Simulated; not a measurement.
# InSb, one cell by several methods

```
In Sb
1.0
     5.35700    0.02678    0.02678
     0.02856    5.71200    0.02856
     0.01532    0.01532    3.06300
In Sb
2 2
Cartesian
  0.0000 0.0000 0.0000
  2.6928 2.8694 0.0277
  2.6913 0.0262 2.5710
  0.0168 2.8585 0.5197
```

Atom numbers follow the list: In1, In2, Sb3, Sb4.

The conventional cell has a = 3.063 Å, b = 5.357 Å, c = 5.712 Å, α = 89.43°, β = 89.43°, γ = 89.43°. In (atom 1) has 4 Sb at 2.72 to 2.91 Å and 2 In at 3.06 Å as nearest neighbours. Sb (atom 3) is surrounded by 4 In at 2.72 to 2.91 Å and 2 Sb at 3.06 Å.

The geometry is COD entry 1525500, unchecked; take it as a test cell. The listed cell was then made from it by scaling, straining or moving an atom.

No spin–orbit coupling, which matters for the heavy atoms here.

Methods: DFT, LDA, PAW with the program's default frozen-core files, scalar-relativistic; DFT, LDA, all-electron PAW with datasets made for the crystal, scalar-relativistic; DFT, LDA, all-electron LAPW, scalar-relativistic.

For PAW: a Γ-centred 6×6×11 k mesh, Fermi–Dirac smearing of 0.08 eV, cutoff 420 eV, no spin polarisation; the PAW files were made with PBE, and the program remakes their frozen cores for this functional. The crystal-made all-electron datasets (AE datasets) take a cutoff of 240 eV at this cell. LAPW targets a basis error of 1 meV/atom. The runs share mesh, smearing and spin set-up. Plane-wave (PAW) pressures include the program's estimate of the Pulay term.

Stress and pressure are positive in compression.

The change that made this cell: equal xy, yz and zx engineering shear strains of +1 %.

Spin–orbit coupling is left out, which moves gradients at and beside heavy atoms by some per cent and at worst by a factor of two.

In a metal, gradients converge slowly with the k mesh: the values move by tens of per cent from one mesh to another, at times in sign, so only the comparison on one mesh counts.

```csv
quantity,PAW,AE datasets,LAPW
pressure (GPa),11.55,11.58,11.58
stress xx (GPa),22.64,22.66,22.66
stress yy (GPa),8.57,8.60,8.60
stress zz (GPa),3.44,3.47,3.47
stress yz (GPa),-0.13,-0.13,-0.13
stress xz (GPa),-0.19,-0.19,-0.19
stress xy (GPa),-0.31,-0.31,-0.31
"force on In1, z (eV/Å)",0.248,0.248,0.248
"force on Sb3, z (eV/Å)",-0.605,-0.606,-0.605
field gradient Vzz at Sb3 (10²¹ V/m²),?,?,–
```

Question: Fill in "PAW" for the row "field gradient Vzz at Sb3 (10²¹ V/m²)".

Answer: 15.19.

Question: What belongs in the row "field gradient Vzz at Sb3 (10²¹ V/m²)", column "AE datasets"?

Answer: 15.29.

Cost: 3 timed runs behind this (inputs of 4 atoms) took 37 s to 4.6 min of wall time each, on one thread of Arm Neoverse V1. Launch command: `dft run input.yaml --threads 1 --pin off --max-ram 6144MiB --backend cpu --events-out ev --progress --plain --runs-dir out`. The hosts were shared with other jobs. The program was a development build.
